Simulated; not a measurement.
## A sheet of TaS2 under strain

A free-standing layer, 3 atoms in a cell of 3.312 × 3.312 Å at 120° (P-6m2), 3.13 Å between its outer nuclei. The program: PBE+D3(BJ), PAW, 420 eV, 15×15×1 mesh. It is strained by x per cent equally along both axes, atoms relaxed; y is the tensile stress along x per length. The small cell can't ripple, as a free sheet would under compression.

| x (%) | y (N/m) | vacuum level over E_F (eV) |
| --- | --- | --- |
| -4.0 | -7.61 | 5.79 |
| -2.0 | -3.54 | 5.85 |
| 0.0 | -0.01 | 5.91 |
| 2.0 | ? | ? |
| 4.0 | 5.58 | 6.02 |
| 7.0 | 8.71 | 6.08 |

Fit y = c1 x + c2 x² to the other rows, give the stiffness, and predict the missing row.

Least squares on the rows shown. y = 1.656 x − 0.05967 x². The stiffness C11 + C12 is 100 c1 = 166 N/m, and the parabola would peak at x = 14 %, far outside the rows, so that is no strength. At x = 2.0 the fit asked for gives 3.07 N/m. The run gave 3.02 N/m, so the fit is 0.05 N/m too high, within twice the rms miss on the fitted rows (0.05 N/m).

In the withheld run the vacuum level lies 5.97 eV over E_F. Spin polarisation was left out, and a magnetic state may lie lower. Spin–orbit coupling is left out, which can shift energies with elements as heavy as these.

The reference crystal is a form of TaS2, which isn't its usual structure.

Wall times with 3 atoms in the input, where recorded: PBE+D3(BJ) relaxation (5 runs), 34 to 63 s each on one thread; PBE+D3(BJ) cell relaxation (2 runs), 46 to 80 s each on 1 to 2 threads. They ran on Arm Neoverse V2 or Intel Xeon Platinum 8488C (Sapphire Rapids), where recorded. Each time covers all that its run computed. Some hosts were shared, so the times are rough. The program was a development build.
